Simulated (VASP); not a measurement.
A run of VASP 6.6.1:

File INCAR:

```
SYSTEM = BP
  PREC = Accurate
  ENCUT = 520
  EDIFF = 1E-7
  ISMEAR = -1
  SIGMA = 0.05
  LREAL = .FALSE.
  LASPH = .TRUE.
  NELM = 80
  ALGO = Normal
  ISIF = 2
  LWAVE = .FALSE.
  LCHARG = .TRUE.
  GGA = PE
  LELF = .TRUE.
  LVHAR = .TRUE.
  NBANDS = 11
```

Contents of KPOINTS:

```
Automatic mesh
0
G
  12 8 11
  0 0 0
```

The input POSCAR:

```
BP
1.0
    0.1340824800      2.0075045800      1.9085595100
    2.7605366600     -0.4428524600      2.4854944500
    2.2123053900      2.0362082500      0.1053788100
B P
1 1
Direct
    1.0020030000      0.0069130000      0.9903890000
    0.7440650000      0.7552130000      0.7503760000
```

Potentials or basis: VASP PAW PBE potentials, release 64 (B, P).

The run is started by

```console
$ cat potpaw_PBE.64/B/POTCAR potpaw_PBE.64/P/POTCAR > POTCAR
$ mpirun -np 1 vasp_std > vasp.out
```

Hardware: 1 thread of Intel(R) Xeon(R) 6975P-C (Granite Rapids), with other jobs on the host.

Question: Estimate the wall time of this run.

Answer: It took 39 s on 1 thread of Intel(R) Xeon(R) 6975P-C (Granite Rapids), with other jobs on the host, peak memory 0.24 GiB. Counts: scf iterations 13, k points 530.
